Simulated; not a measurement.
## Band structure of CuRhO₂

```xyz
4
Lattice="1.5375 0.8877 5.7217 -1.5375 0.8877 5.7217 0.0000 -1.7754 5.7217" Properties=species:S:1:pos:R:3 pbc="T T T"
Cu    0.0000    0.0000    0.0000
Rh    0.0000    0.0000    8.5825
O     0.0000    0.0000    1.9053
O     0.0000    0.0000   15.2597
```

Atom numbers follow the list: Cu1, Rh2, O3, O4.

The conventional cell has a = 3.075 Å, b = 3.075 Å, c = 17.165 Å, α = 90.00°, β = 90.00°, γ = 120.00°. Cu (atom 1) has 2 O at 1.91 Å as nearest neighbours. Rh (atom 2) is surrounded by 6 O at 2.02 Å. Around O (atom 3) lie 1 Cu at 1.91 Å and 3 Rh at 2.02 Å.

The cell comes from COD entry 1008162, which wasn't checked; take it as a given geometry.

The calculation used an electronic-structure code, DFT, PBEsol, all-electron LAPW, scalar-relativistic.

Sampling and basis: a Γ-centred 14×14×14 k mesh, Fermi–Dirac smearing of 0.05 eV, basis error target 1 meV/atom, no spin polarisation.

Points in fractions of the reciprocal vectors of this cell: Γ (0, 0, 0), T (0.5, 0.5, 0.5), H2 (0.817, 0.183, 0.5), H0 (0.5, -0.183, 0.183), L (0.5, 0, 0), S0 (0.341, -0.341, 0), S2 (0.659, 0, 0.341), F (0.5, 0, 0.5). The path runs Γ–T–H2–H0–L–Γ–S0–S2–F. Energies are in eV from the top of the valence band; (×n) counts levels within 4 meV of each other, which need not be degenerate by symmetry.

Task: List the levels at F between -8 and 6 eV.

Result: -6.43, -6.31, -5.92, -4.32, -4.29, -2.80, -2.30, -1.83, -1.47, -1.42, -0.91, -0.89, -0.27, 1.84, 2.56, 2.98, 5.90.

Task: List the levels at T between -8 and 6 eV.

Result: -7.46, -7.22 (×2), -5.85, -3.67 (×2), -3.51, -2.00 (×2), -1.80 (×2), -1.28 (×2), -0.02, 2.57, 2.96 (×2), 4.81.

Task: List the levels at S0 between -8 and 6 eV.

Result: -7.00, -6.79, -6.24, -6.13, -5.44, -4.48, -2.15, -1.97 (×2), -1.68, -1.39, -1.33, -0.44, -0.03, 2.04, 2.12, 4.56, 5.05.

Task: What is the band gap?

Result: 0.68 eV.

Kohn–Sham gaps of semilocal functionals usually fall short of measured ones.

Timing: the run behind this (4 atoms in its input) took 6.8 min (wall time) on one thread of Arm Neoverse V2, with a peak memory of 2.5 GiB. The command was `dft run input.yaml --threads 1 --pin off --max-ram 4096MiB --backend cpu --events-out ev --progress --plain --runs-dir out`. The host was shared with other jobs. The program was a development build.
